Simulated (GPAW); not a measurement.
Runs of GPAW 26.7.0 on HgSe. It takes space group F-43m (No. 216, cubic). Conventional cell: a = 6.078 Å, b = 6.078 Å, c = 6.078 Å, α = 90.00°, β = 90.00°, γ = 90.00°. Hg (site symmetry -43m) is surrounded by 4 Se at 2.63 Å. Se (site symmetry -43m) has 4 Hg at 2.63 Å as nearest neighbours. 

| task | level | potentials or basis | cell | k mesh | smearing | optimizer | fmax | max steps | convergence | eigensolver | gap on the mesh (eV) | pressure (GPa) | relaxed volume (Å³/atom) |
| --- | --- | --- | --- | --- | --- | --- | --- | --- | --- | --- | --- | --- | --- |
| single point | PBE | GPAW PAW data sets (gpaw-data 1.2.1), pw | as given | 8 × 8 × 8 | gaussian 0.02 eV | - | - | - | - | - | none | 5.1 | - |
| single point | PBE | GPAW PAW data sets (gpaw-data 1.2.1), pw | as given | 8 × 8 × 8 | gaussian 0.019 eV | - | - | - | - | - | none | 5.1 | - |
| single point | PBE | GPAW PAW data sets (gpaw-data 1.2.1), pw | as given | 8 × 8 × 8 | gaussian 0.016 eV | - | - | - | - | - | none | 5.1 | - |
| relaxation of cell and atoms | PBE+D4 | GPAW PAW data sets (gpaw-data 1.2.1), pw | relaxed | 8 × 8 × 8 | fermi-dirac 0.05 eV | FIRE | 0.05 eV/Å | 40 | density=1e-05 forces=0.0001 | - | none | -0.3 | 29.73 |
| single point | PBE | GPAW PAW data sets (gpaw-data 1.2.1), pw | as given | 8 × 8 × 8 | gaussian 0.027 eV | - | - | - | - | - | none | 5.1 | - |
| relaxation of cell and atoms | PBEsol+D4 | PAW data sets generated in the run's folder for this functional, pw | relaxed | 8 × 8 × 8 | fermi-dirac 0.05 eV | BFGS | 0.01 eV/Å | 40 | density=1e-05 forces=0.0001 | - | none | 0.0 | (a) |
| single point | PBE | GPAW PAW data sets (gpaw-data 1.2.1), pw | as given | 8 × 8 × 8 | gaussian 0.013 eV | - | - | - | - | - | none | 5.1 | - |
| single point | PBE | GPAW PAW data sets (gpaw-data 1.2.1), pw | as given | 8 × 8 × 8 | gaussian 0.024 eV | - | - | - | - | - | none | 5.1 | - |
| single point | PBE | GPAW PAW data sets (gpaw-data 1.2.1), pw | as given | 8 × 8 × 8 | gaussian 0.023 eV | - | - | - | - | - | none | 5.1 | - |
| relaxation of cell and atoms | BLYP | PAW data sets generated in the run's folder for this functional, pw | relaxed | 8 × 8 × 8 | fermi-dirac 0.05 eV | LBFGS | 0.02 eV/Å | 40 | density=1e-05 forces=0.0001 | davidson | none | 0.0 | 33.11 |

Alike in all rows: no spin polarisation; cutoff (eV) 600.

Task: Fill in the values left out.

Result: (a) 28.46.

Caveats: the real-space grid changes only in steps as the cell moves (some runs); pairwise dispersion overbinds metals, which lowers pressure and volume (some runs); the volume moved by over 15 % at a fixed basis, so the end points are rough (some runs); the volume moved by +18 % from the deposited cell, more than functionals usually miss (some runs).

A k mesh can miss the band edges, and the runs leave out spin-orbit coupling on Hg, Se.

A gap of «none» marks a metal or a gap under the smearing width.

Wall times with 2 atoms in the input: PBE single point (7 runs), 19 to 20 s each; PBEsol+D4 cell relaxation, 1.7 min; BLYP cell relaxation, 2 min; PBE+D4 cell relaxation, 4.6 min. They ran on one thread of Arm Neoverse V1. The times give a sense of scale, and aren't a controlled comparison. The hosts were shared with other jobs, which can slow a run.
